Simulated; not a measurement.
**C3H4N2: one species, many methods**

Aim: compute C3H4N2 with functionals from several rungs and with coupled cluster, and see how far each lands from CCSD(T) at the basis-set limit for the atomisation energy.

Program: an electronic-structure code, Gaussian basis. Level of theory: functionals in def2-TZVPP, the program's frozen cores in correlated methods. These are calculated values, not measurements.

The runs, in order: LDA (SPW92), PBE-D4, revPBE-D4, BLYP-D4, r2SCAN-D4, B97M-V, PBE0-D4, B3LYP-D4, r2SCANh-D4, r2SCAN0-D4, HSE06-D4, BHLYP-D4, CAM-B3LYP-D4, LC-ωPBE, ωB97X-V, ωB97M-V, B2PLYP, PBE-QIDH; CCSD(T)/def2-SVP; CCSD(T)/def2-TZVPP; CCSD(T)/def2-QZVPP; extrapolation to the limit; RPA on PBE.

## 1. Structure used throughout

The geometry comes from an earlier relaxation with PBE0-D4 in a triple-zeta def2 set; it is a stationary point, not always the lowest conformer.

SMILES `c1c[nH]cn1`, 9 atoms, charge 0, spin multiplicity 1.

Atoms are counted from 1 here; the program's logs count them from 0.

Bond lengths: C1–C2 1.365 Å, C1–N5 1.368 Å, C1–H6 1.079 Å, C2–N3 1.369 Å, C2–H7 1.077 Å, N3–C4 1.355 Å, N3–H8 1.004 Å, C4–N5 1.307 Å, C4–H9 1.080 Å. Angles: C2–C1–N5 110.6°, C2–C1–H6 127.8°, N5–C1–H6 121.6°, C1–C2–N3 105.1°, C1–C2–H7 132.5°, N3–C2–H7 122.4°, C2–N3–C4 107.3°, C2–N3–H8 126.2°, C4–N3–H8 126.4°, N3–C4–N5 111.6°, N3–C4–H9 122.5°, N5–C4–H9 125.9°, C1–N5–C4 105.4°.

## 2. LDA

This LDA is Slater exchange with PW92 correlation.

Input file in.yaml:

```yaml
crystal:
  periodic: [false, false, false]
  atoms:
    - {symbol: C, position_ang: [0.011154, 1.133851, -0.468291]}
    - {symbol: C, position_ang: [0.718196, -0.009644, -0.706077]}
    - {symbol: N, position_ang: [0.213233, -0.929388, 0.172734]}
    - {symbol: C, position_ang: [-0.758117, -0.312927, 0.889155]}
    - {symbol: N, position_ang: [-0.905326, 0.933722, 0.526863]}
    - {symbol: H, position_ang: [0.112582, 2.089107, -0.959434]}
    - {symbol: H, position_ang: [1.509172, -0.246319, -1.397785]}
    - {symbol: H, position_ang: [0.509225, -1.884514, 0.267670]}
    - {symbol: H, position_ang: [-1.321720, -0.820188, 1.657965]}
basis:
  gaussian: {orbitals: def2-TZVPP}
hamiltonian: {xc: lda}
output: {orbitals: {seedname: orbitals}}
```

Run with:

```sh
$ dft run in.yaml --threads 2 --pin off --events-out ev --progress --plain --max-ram 32768MiB --backend cpu
```

The runs that follow: PBE-D4 (GGA); revPBE-D4 (GGA); BLYP-D4 (GGA); r2SCAN-D4 (meta-GGA); B97M-V (meta-GGA); B3LYP-D4 (hybrid); r2SCANh-D4 (hybrid); r2SCAN0-D4 (hybrid); HSE06-D4 (hybrid); BHLYP-D4 (hybrid); CAM-B3LYP-D4 (range-separated); LC-ωPBE (range-separated); ωB97X-V (range-separated); ωB97M-V (range-separated); B2PLYP (double hybrid); PBE-QIDH (double hybrid); CCSD(T) in def2-SVP; CCSD(T) in def2-TZVPP; CCSD(T) in def2-QZVPP; RPA on PBE orbitals.

Before running them: what should the planned runs give, taken together? Wanted: atomisation energy, CCSD(T)/CBS; farthest beyond LDA; mean size of error, GGA; mean size of error, meta-GGA; mean size of error, hybrid; mean size of error, range-separated; mean size of error, double hybrid; gap, smallest and largest; T1 diagnostic.

The runs gave:

```
                               quantity                                  value
        atomisation energy, CCSD(T)/CBS                         947.2 kcal/mol
functionals within 4.7 kcal/mol (0.5 %)           r2SCANh-D4, B2PLYP, PBE-QIDH
                    farthest beyond LDA                PBE-D4 (+51.1 kcal/mol)
                mean size of error, GGA                          30.0 kcal/mol
           mean size of error, meta-GGA                           6.6 kcal/mol
             mean size of error, hybrid                          17.0 kcal/mol
    mean size of error, range-separated                          10.7 kcal/mol
      mean size of error, double hybrid                           2.2 kcal/mol
              gap, smallest and largest  5.29 eV (BLYP-D4), 12.28 eV (LC-ωPBE)
                          T1 diagnostic                                 0.0123
triples share of the correlation energy                                  4.9 %
```

In words: LDA overbinds by 177.7 kcal/mol (19 %). PBE-D4 is off by +51.1 kcal/mol. Double hybrids carry the basis error of their MP2 part in triple zeta, and no dispersion term here, so their miss is partly the set-up's. By mean error the best rung here is double hybrid (2.2 kcal/mol) and the worst beyond LDA is GGA (30.0 kcal/mol). Misses under about 4.7 kcal/mol are within the doubt on the reference itself, which lacks core-valence correlation, relativity and higher excitations. Hartree-Fock recovers 68 % of the binding; the rest is correlation. CCSD(T) in def2-SVP is off by -47.1 kcal/mol, which most functionals beat. The gap grows from 5.3 to 12.3 eV across the functionals, mostly with the share of exact exchange. Against the measured enthalpy of formation, CCSD(T)/CBS is off by +3.8 kcal/mol and PBE-D4 by -47.3 kcal/mol. Left out at every level are anharmonicity, which would lower the calculated values a little, and the spin-orbit lowering of the C atoms, which would raise them a little; core-valence correlation, missing in the reference, would lower it.

**Sources of the measured values.**

CRC Handbook of Chemistry and Physics reports, for the gas of C3H4N2 at 298.15 K: enthalpy of formation 132.9 kJ/mol.

One of the runs behind this, the CCSD(T)/def2-QZVPP single point (9 atoms in its input), took 19 s of wall time on one NVIDIA H100 GPU, with 2 threads (processor not recorded). The GPU was shared, so the time is rough. The program was a development build.
